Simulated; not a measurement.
## CsCdCl3: the gap against volume

CsCdCl3, Pm-3m, a = 5.257 Å. The structure is a COD entry; whether it is the stable form wasn't checked. The program: r2SCAN, PAW, 500 eV, Γ-centred 6×6×6 mesh on 5 atoms, Gaussian smearing 0.02 eV; no spin polarisation. Symmetry fixes shape and atoms, so the cell is only scaled; x = ln(V/V0) with V0 = 29.062 Å³/atom. The gap is read at the mesh points alone.

| x | gap y (eV) |
| --- | --- |
| -0.1278 | 2.691 |
| -0.0943 | 2.644 |
| -0.0619 | 2.594 |
| -0.0305 | 2.540 |
| 0.0000 | 2.484 |
| 0.0296 | ? |
| 0.0583 | 2.366 |
| 0.0953 | 2.271 |

Task: Fit a straight line to the other rows, give the volume deformation potential of the gap and its pressure coefficient, and predict the missing gap. B0 = 35.6 GPa.

Result: Means x = -0.02299, y = 2.5129; Σ(Δx)² = 0.03877, ΣΔxΔy = -0.07259; the slope is their ratio. y = 2.4698 − 1.8725 x. The slope is the deformation potential a = dE_g/d ln V = -1.87 eV, and dE_g/dP = −a/B0 = 52.6 meV/GPa. With a term in x² added, the coefficient of x becomes -1.952, 4 % more, which shows how far this figure hangs on the form. At x = 0.0296 the fit asked for gives 2.414 eV. The run gave 2.426 eV, so the fit is 0.012 eV too low, within the rms miss on the fitted rows (0.013 eV).

Spin-orbit coupling is left out, which matters for the bands of heavy elements. Semilocal functionals give gaps under the measured ones; changes of the gap mostly carry over better.

Symmetry holds off the tilts and polar distortions that many cubic perovskites undergo.

Wall-clock times with 5 atoms in the input, where recorded: r2SCAN single point (7 runs), 13 to 16 s each; r2SCAN cell relaxation, 33 s. They ran on one thread of Arm Neoverse V1. Launch command: `dft run input.yaml --threads 1 --pin off --max-ram 2560MiB --backend cpu --events-out ev --progress --plain --runs-dir out`. The times give a sense of scale, and aren't a controlled comparison. The hosts were shared with other jobs. The program was a development build.
